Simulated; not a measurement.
Field gradients of Mo3S4 from run to run

Cell of run 1: a structure deposited in the COD, atoms as given.

Space group R-3:H (No. 148); a = 9.2000, c = 10.8800 Å, γ = 120.00°.

| site | Wyckoff | site symmetry | x | y | z |
| --- | --- | --- | --- | --- | --- |
| Mo | 18f | 1 | 0.8233 | 0.8392 | 0.3896 |
| S7 | 6c | 3. | 0.0000 | 0.0000 | 0.2171 |
| S9 | 18f | 1 | 0.9684 | 0.6817 | 0.4185 |

One atom of each set is listed; the run and its k-mesh use a cell of 14 atoms with edges of 6.43, 6.43, 6.43 Å.

Relaxed positions (PBE, cell held):

Mo (0.8225, 0.8386, 0.3895)
S7 (0.0000, 0.0000, 0.2194)
S9 (0.9690, 0.6825, 0.4182)

All runs are DFT with the program (plane waves and PAW, scalar-relativistic unless spin–orbit coupling is named, Γ-centred meshes, Fermi–Dirac smearing where given) in this cell.

Run 1: PBE, gradients read without the response of the cores, atoms as given; 420 eV, 5×5×5 k-points, smearing 0.05 eV.
Run 2: PBE, gradients read without the response of the cores, atoms relaxed; 420 eV, 5×5×5 k-points, smearing 0.05 eV.
Run 3: r2SCAN, gradients read without the response of the cores, at the relaxed atoms; 500 eV, 5×5×5 k-points, smearing 0.05 eV.

```tsv
run	Mo V_zz (η)	S7 V_zz (η)	S9 V_zz (η)
1	2.14 (0.65)	-0.97 (0.00)	-4.19 (0.84)
2	2.22 (0.49)	-1.19 (0.00)	-4.14 (0.88)
3	?	?	?
```

V_zz in 10²¹ V/m².

(1) Estimate the row of run 3.

Answers

(1) Mo: 2.13 (0.49); S7: -1.20 (0.00); S9: -4.38 (0.90). It lies nearest to run 2, from whose tensors on these sites it differs by 0.28 at most (largest principal value of the difference, on S9). Taken one at a time, the functional (r2SCAN with its higher cutoff) moves the tensors on these sites by up to 0.28 (largest principal value of the change, on S9), the positions of the atoms (as given or relaxed) by 0.26 (Mo). Without a gap such differences can lie within the error of the k-mesh, so this order isn't firm.

Without spin–orbit coupling (the program notes it for Mo) the gradients can shift by some per cent, and by up to a factor of two, as the program warns. In runs 1, 2, 3 there is no gap above 0.1 eV, so the gradients can move by 10 % or more with the k-mesh. In runs 1, 3 the atoms aren't at the calculated equilibrium (largest force 0.31, 0.28 eV/Å).

Timing: 3 timed runs behind this (inputs of 14 atoms) took 19 to 48 s of wall time each, on one thread of Intel Xeon 6975P-C (Granite Rapids). Launch command: `dft run input.yaml --threads 1 --pin off --max-ram 3072MiB --backend cpu --events-out ev --progress --plain --runs-dir out`. The hosts were shared with other jobs. The program was a development build.
